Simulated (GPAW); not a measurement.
Runs of GPAW 26.7.0 on CuF2. It takes space group P4/mmm (No. 123, tetragonal). The conventional cell has a = 3.747 Å, b = 3.747 Å, c = 3.607 Å, α = 90.00°, β = 90.00°, γ = 90.00°. Around Cu (site symmetry 4/mmm) lie 4 F at 1.87 Å. F (site symmetry mmm) has 2 Cu at 1.87 Å as nearest neighbours. The cell comes from a database or a generator and needn't be the stable form of this composition.

```tsv
level	gap on the mesh (eV)	pressure (GPa)	relaxed volume (Å³/atom)
PBEsol	none	0.0	13.55
PBEsol+D3(BJ)	none	0.0	13.06
PBEsol+D4	none	0.0	13.16
PBEsol+D3	none	0.1	(a)
PBEsol+D3(BJ)+ATM	none	0.0	(b)
```

Alike in all rows: task relaxation of cell and atoms; potentials or basis PAW data sets generated in the run's folder for this functional, pw; no spin polarisation; cell relaxed; k mesh 6 × 6 × 6; cutoff (eV) 800; smearing fermi-dirac 0.05 eV.

Task: Estimate the missing entries.

Result: (a) 12.96; (b) 13.12.

Caveats: with these Cu and Au data sets, volumes or pressures lay over 1.5 % or 2 GPa off other programs in two to four cells of ten; the real-space grid changes only in steps as the cell moves; the volume moved by over 15 % at a fixed basis, so the end points are rough; an odd number of electrons without spin polarisation forces a metal; a magnetic or distorted state may lie lower; the run has no spin polarisation; semilocal functionals often make such compounds metallic where correlation or magnetic order opens a gap, which also shifts bond lengths.

A gap of «none» marks a metal or a gap under the smearing width.

Run times: 5 timed runs behind this (inputs of 3 atoms) took 4.5 to 4.7 min of wall time each (median 4.6 min), on one thread of Arm Neoverse V2. Of these: PBEsol+D3(BJ) cell relaxation, 4.5 min; PBEsol cell relaxation, 4.5 min; PBEsol+D3 cell relaxation, 4.6 min; PBEsol+D4 cell relaxation, 4.7 min. Each time covers all that its run computed. The hosts were shared with other jobs.
